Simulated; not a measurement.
Set up this calculation, as the native input.

```
Task                : band structure
Functional          : r2SCAN
Potentials or basis : all-electron LAPW, scalar-relativistic
Cutoff              : 202 eV (chosen from the basis error)
Basis error allowed : 0.002 eV/atom
k mesh              : 12 × 12 × 12
Occupations         : fermi-dirac, width 0.05 eV
Spin                : no spin polarisation
```

The system is TiSi2.

```
CELL_PARAMETERS angstrom
-1.47287 1.71213 4.21208
1.47287 -1.71213 4.21208
1.47287 1.71213 -4.21208
ATOMIC_POSITIONS crystal
Ti 0.00000 0.00000 0.00000
Si 0.67008 0.67008 0.00000
Si 0.32992 0.32992 0.00000
```

The cell comes from a database or a generator and needn't be the stable form of this composition.

The input as run:

input.yaml

```yaml
crystal:
  lattice:
    - [-1.472872, 1.71213, 4.212083]
    - [1.472872, -1.71213, 4.212083]
    - [1.472872, 1.71213, -4.212083]
  atoms:
    - { symbol: Ti, position: [0.0, 0.0, 0.0] }
    - { symbol: Si, position: [0.670078, 0.670078, 0.0] }
    - { symbol: Si, position: [0.329922, 0.329922, 0.0] }
kpoints:
  mp_grid: { grid: [12, 12, 12] }
  band_path:
    path:
      - [0.0, 0.0, 0.0]
      - [-0.2805686444, 0.2805686444, 0.2805686444]
      - [-0.4892620261, 0.4892620261, 0.0718752627]
      - [-0.5, 0.5, 0.0]
      - [-0.75, 0.25, 0.25]
      - [-0.5, 0.0, 0.5]
      - [-0.7194313556, -0.2805686444, 0.7194313556]
      - [-0.5, -0.5, 0.5]
    npoints: 6
scf:
  occupations: { method: fermi_dirac, width: 0.05 }
hamiltonian:
  xc: r2scan
  pseudopotentials: { kind: all_electron, lapw: { basis_error: 0.002 } }
output:
  forces: true
  stress: true
  eigenvalues: true
```

Potentials or basis: all-electron LAPW, scalar-relativistic.

Run with:

```sh
$ dft run input.yaml --threads 2 --pin off --max-ram 8192MiB --backend cpu --events-out ev --progress --plain --runs-dir out
```

Results of the run:

- Pressure: -2.4 GPa
- Largest force: 0.044 eV/Å
- Band gap along the path: none (metal or under the smearing width)

Run time: 25 s on 2 threads of Arm Neoverse V2 (shared host), peak memory 0.8 GiB.
